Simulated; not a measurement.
Level of theory: DFT PBE, scalar-relativistic, plane waves, PAW, and for the lanthanide a 4f-in-core norm-conserving potential. All cells share a 630 eV cutoff and Γ-centred k meshes spaced about 0.3 Å⁻¹ or finer (0.25 for metals, 2π included). No spin polarisation. Cell and atoms relax within the symmetry of the start, first on a coarse mesh.

One candidate of a structure search for DyAg was built on the sites of a database cell of NaS (P6_3/mmc), with a guessed size:

```
Dy Ag
1.0
     4.52042    0.00000    0.00000
    -2.26021    3.91480    0.00000
     0.00000    0.00000   10.33324
Dy Ag
4 4
Cartesian
  0.0000 0.0000 0.0000
  0.0000 0.0000 5.1666
  0.0000 2.6099 2.5833
  2.2602 1.3049 7.7499
  0.0000 2.6099 6.6566
  2.2602 1.3049 1.4899
  2.2602 1.3049 3.6767
  0.0000 2.6099 8.8433
```

Problem. Where does the relaxation end?

Solution. It goes from P6_3/mmc at 22.9 Å³/atom to P6_3/mmc at 24.6 Å³/atom. Conventional cell: a = 5.043 Å, c = 8.940 Å. Dy on a site of symmetry -3m is surrounded by 6 Ag at 3.02 Å and 6 Dy at 3.67 Å; around Dy on a site of symmetry -6m2 lie 2 Ag at 3.04 Å, 6 Ag at 3.24 Å and 6 Dy at 3.67 Å; Ag has 1 Ag at 2.85 Å, 4 Dy at 3.02–3.04 Å, 3 Dy at 3.24 Å and 3 Ag at 3.33 Å.

```cif
data_structure
_symmetry_space_group_name_H-M 'P 1'
_symmetry_Int_Tables_number 1
_cell_length_a 5.0435
_cell_length_b 5.0435
_cell_length_c 8.9404
_cell_angle_alpha 90.000
_cell_angle_beta 90.000
_cell_angle_gamma 120.000
_cell_volume 196.94
loop_
_atom_site_label
_atom_site_type_symbol
_atom_site_fract_x
_atom_site_fract_y
_atom_site_fract_z
_atom_site_occupancy
Dy1 Dy 0.00000 0.00000 0.00000 1
Dy2 Dy 0.00000 0.00000 0.50000 1
Dy3 Dy 0.33333 0.66667 0.25000 1
Dy4 Dy 0.66667 0.33333 0.75000 1
Ag1 Ag 0.33333 0.66667 0.59035 1
Ag2 Ag 0.66667 0.33333 0.09035 1
Ag3 Ag 0.66667 0.33333 0.40965 1
Ag4 Ag 0.33333 0.66667 0.90965 1
```

Problem. Compare it with the best structure found for DyAg at this level.

Solution. It lies 73 meV/atom above the lowest cell, into which a cell as deposited in COD also relaxes. That cell is of the caesium chloride type. Space group Pm-3m (No. 221), cubic, a = 3.627 Å. Around Dy lie 8 Ag at 3.14 Å and 6 Dy at 3.63 Å; Ag has 8 Dy at 3.14 Å and 6 Ag at 3.63 Å. Counting all near atoms (those within 1.25 times the shortest distance at each site; a plus sign parts nearer from farther groups; a slash parts the counts of unlike sites), the guess's end has Dy 6+6/8+6, Ag 11 and the lowest cell has Dy 8+6, Ag 8+6. The lowest cell has 23.9 Å³/atom and no gap on its mesh; the guess's end has none either.

The guess's end is held by its symmetry and can be a saddle point. Forms with larger cells weren't tried and may lie lower. Some types were kept out of the candidates beforehand, so the set may lack a known form.

The lanthanide is trivalent by construction, without f bands, f moments or other valences.

Run times: 5 of the runs behind this (PBE cell relaxation; inputs of 2 to 8 atoms) needed 11 to 40 s of wall time each (median 11 s), on one thread of AMD EPYC 9R45 (Zen 5). Launch command: `dft run input.yaml --threads 1 --pin off --max-ram 2816MiB --backend cpu --events-out ev --progress --plain --runs-dir out`. The hosts were shared, and the program was a development build.
